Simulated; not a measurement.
Notes on Zn2NCl

```
Zn Cl N
1.0
     6.16084    0.00000    0.00000
     0.00000    7.42272    0.00000
     0.00000    0.00000    5.96307
Zn Cl N
8 4 4
Direct
  0.37743 0.32463 0.67579
  0.62257 0.67537 0.17579
  0.12257 0.82463 0.17579
  0.87743 0.17537 0.67579
  0.02889 0.44746 0.32418
  0.97111 0.55254 0.82418
  0.47111 0.94746 0.82418
  0.52889 0.05254 0.32418
  0.58140 0.62220 0.62440
  0.41860 0.37780 0.12440
  0.91860 0.12220 0.12440
  0.08140 0.87780 0.62440
  0.07620 0.37340 0.62450
  0.92380 0.62660 0.12450
  0.42380 0.87340 0.12450
  0.57620 0.12660 0.62450
```

The numbers come from plane-wave PAW DFT: r2SCAN, no spin polarisation, 500 eV, 4×4×5 Γ-centred k points, fermi-dirac occupations (width 0.1435 eV). Nothing was relaxed.

(1) What is the character of the valence top and the conduction bottom?

(2) Metal or insulator? Give the gap.

(3) Where is the largest force?

(4) What does the stress say?

Origin: a database entry at a rescaled volume. Caveats: an odd or shifted mesh can miss the band edges, so this level's true gap may be smaller.

## Answers

(1) Within 0.7 eV of the edges, the states project mainly on N p (64 %), Zn d (14 %) and Cl p (14 %) below the gap and on Zn s (56 %) and N s (23 %) above it.

(2) The gap on the k mesh is 2.39 eV; the mesh may miss the band edges, so the true gap of this level can be smaller.

(3) The largest is on Zn2 (and as large on other atoms): 0.18 eV/Å, components (-0.04, 0.17, -0.05). It makes 109° with the line to a nearest neighbour, N14 at 1.92 Å.

(4) The pressure is -2.5 GPa (compression positive), so with the atoms held at these fractions the cell would first shrink.

Run time: the run behind this (16 atoms in its input) took 5.9 min of wall time on one thread (processor not recorded). The program was a development build.
